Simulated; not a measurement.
Crystal: EuGe3Pt.

```
Pt Eu Ge
1.0
    -2.23165    2.23165    5.03125
     2.23165   -2.23165    5.03125
     2.23165    2.23165   -5.03125
Pt Eu Ge
1 1 3
Direct
  0.64751 0.64751 0.00000
  0.00000 0.00000 0.00000
  0.25688 0.75688 0.50000
  0.75688 0.25688 0.50000
  0.40450 0.40450 0.00000
```

```yaml
Program: an electronic-structure code
Task: relaxation of cell and atoms
Functional: PBEsol
Dispersion: D4
Potentials_or_basis: built-in PAW
Cutoff: "420 eV (not typed: the program's choice for these potentials)"
k_mesh: 8 × 8 × 8
Occupations: fermi-dirac, width 0.05 eV
Spin: collinear spin, ferromagnetic start
Starting_moments: "[0.0, 7.0, 0.0, 0.0, 0.0] μB"
```

At the start: volume 20.05 Å³/atom.

Question: How do energy, volume and symmetry change on relaxing?

Answer: It ends after 5 steps and the volume is 19.26 Å³/atom (-3.9 %); space group I4mm (No. 107, to 0.05 Å); moment 6.75 μB per cell.

Step by step:
| step | energy change (eV) | largest force (eV/Å) | volume (Å³) |
| --- | --- | --- | --- |
| 1 | 0.0000 | 0.1537 | 100.23 |
| 2 | -0.0496 | 0.0387 | 95.15 |
| 3 | -0.0537 | 0.0080 | 96.38 |
| 4 | -0.0537 | 0.0009 | 96.28 |
| 5 | -0.0522 | 0.0008 | 96.28 |

Final structure:
```cif
data_structure
_symmetry_space_group_name_H-M 'P 1'
_symmetry_Int_Tables_number 1
_cell_length_a 5.8499
_cell_length_b 5.8499
_cell_length_c 5.8499
_cell_angle_alpha 135.705
_cell_angle_beta 135.705
_cell_angle_gamma 64.437
_cell_volume 96.28
loop_
_atom_site_label
_atom_site_type_symbol
_atom_site_fract_x
_atom_site_fract_y
_atom_site_fract_z
_atom_site_occupancy
Pt1 Pt 0.64721 0.64721 0.00000 1
Eu1 Eu 0.99754 0.99754 0.00000 1
Ge1 Ge 0.25845 0.75845 0.50000 1
Ge2 Ge 0.75845 0.25845 0.50000 1
Ge3 Ge 0.40413 0.40413 0.00000 1
```

Caveat: the plane-wave basis is chosen anew once the cell has moved, so the energies of steps on either side of that aren't comparable; without U or exact exchange the f levels are misplaced, which can close gaps and shift moments and volumes; the PAW data sets come from PBE, with cores solved anew for the run's functional, which leaves a small shift of forces and pressure.

Cost: the PBEsol+D4 cell relaxation behind this (5 atoms in its input) needed 1.9 min (wall time) on 2 threads of Intel Xeon 6975P-C (Granite Rapids), with a peak memory of 0.76 GiB. Launch command: `dft run input.yaml --threads 2 --pin off --max-ram 5632MiB --backend cpu --events-out ev --progress --plain --runs-dir out`. The host was shared, and the program was a development build.
